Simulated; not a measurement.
MnAu under changes of volume

One of the cells (16.503 Å³/atom); the others are scaled copies at fixed shape and fractional positions:

```
Au Mn
1.0
     3.20776    0.00000    0.00000
     0.00000    3.20776    0.00000
     0.00000    0.00000    3.20776
Au Mn
1 1
Cartesian
  0.0000 0.0000 0.0000
  1.6039 1.6039 1.6039
```

The cell comes from a database or a generator and needn't be the stable form of this composition.

| Item | Value |
| --- | --- |
| Program | unnamed code |
| Functional | PBE |
| Potentials or basis | all-electron LAPW, scalar-relativistic |
| Cutoff | 271 eV (chosen from the basis error) |
| Basis error allowed | 0.0005 eV/atom |
| k mesh | 8 × 8 × 8 |
| Occupations | fermi-dirac, width 0.05 eV |
| Spin | collinear spin, ferromagnetic start |
| Starting moments | [0.0, 4.0] μB |

```tsv
volume (Å³/atom)	energy over the lowest point (meV/atom)	pressure (GPa)	moment (μB per cell)
15.513	26.20	8.6	3.91
15.843	11.81	5.5	3.95
16.173	?	?	?
16.503	0.00	0.6	4.06
16.834	0.94	-1.5	4.11
17.164	5.91	-3.3	4.16
17.494	14.54	-5.1	4.20
```

Task: What does the run at 16.173 Å³/atom give?

Result: Energy over the lowest point 3.40 meV/atom; pressure 2.9 GPa; moment 4.00 μB per cell.

Worked out: A Birch-Murnaghan fit of order 3 (a polynomial in V^(-2/3)) to the other rows has its minimum at 16.59 Å³/atom with B0 = V·E''(V) = 106 GPa and B' = 5.2. It gives 3.35 meV/atom at 16.173 Å³/atom, against the run's 3.40, and -dE/dV = 2.9 GPa, against 2.9. A straight line through the other rows of the moment, of slope 0.151 μB per Å³/atom, gives 4.01 μB, against the run's 4.00.

Energies are extrapolated to zero smearing.

Cost: 7 timed runs behind this (PBE single point; inputs of 2 atoms) took 39 to 48 s of wall time each (median 42 s), on 2 threads of Intel Xeon at 2.5 GHz (Skylake/Cascade Lake). Launch command: `dft run input.yaml --threads 2 --pin off --max-ram 6144MiB --backend cpu --events-out ev --progress --plain --runs-dir out`. The hosts were shared with other jobs. The program was a development build.
